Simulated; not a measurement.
# WC (P-6m2): a single-point run

The task is a single-point run on WC (P-6m2). The structure is shown as the input types it.

Method: DFT PBE, spin-orbit coupling, plane waves, PAW.

2 further runs of the same task are left out: 1 that didn't finish, 1 set aside as unsound or not needed. Runs told in other sessions of the task aren't counted.

### Step 1. The starting structure

The structure is hexagonal, space group P-6m2 (No. 187). The conventional cell has a = 5.520 Å, b = 5.520 Å, c = 5.379 Å, α = 90.00°, β = 90.00°, γ = 120.00°. W (site symmetry -6m2) has 6 C at 4.17 Å in its first shell of neighbours. Around C (site symmetry -6m2) lie 6 W at 4.17 Å.

As a file:

```
CELL_PARAMETERS angstrom
5.51980 0.00000 0.00000
-2.75990 4.78029 0.00000
0.00000 0.00000 5.37932
ATOMIC_POSITIONS crystal
W 0.00000 0.00000 0.00000
C 0.66667 0.33333 0.50000
```

### Step 2. Input and run

input.yaml reads:

```yaml
crystal:
  lattice:
    - [5.51980294, 0.0, 0.0]
    - [-2.75990147, 4.78028957, 0.0]
    - [0.0, 0.0, 5.37932437]
  atoms:
    - { symbol: W, position: [-3.700743415525e-17, 0.0, 0.0] }
    - { symbol: C, position: [0.6666666666667, 0.3333333333333, 0.5] }
basis:
  ecutwfc: 420
  ecutrho_ratio: 4
kpoints:
  mp_grid: { grid: [14, 14, 12] }
hamiltonian:
  xc: pbe
scf:
  occupations: { method: gaussian, width: 0.05 }
  max_iter: 60
output:
  forces: true
  stress: true
magnetization:
  noncollinear: true
  spin_orbit: true
```

On the command line:

```bash
$ dft run input.yaml --threads 4 --pin off --max-ram 7168MiB --backend cpu --events-out ev --progress --plain --runs-dir out
```

What happens when this is run?

The run converged and reported no error. That alone doesn't make the input a sound one.

Lengths in bohr were typed where ångström are read, so every distance is 1.89 times too long and the bonds are broken. The shortest distance in the input is 4.17 Å, between atoms 1 (W) and 2 (C).

The cure: divide the lengths by 1.8897.

Time and hardware: of two timed runs behind this (inputs of 2 atoms), the shorter took 35 s of wall time and the longer 39 s, on 4 threads of Arm Neoverse V1. The hosts were shared with other jobs. The program was a development build.
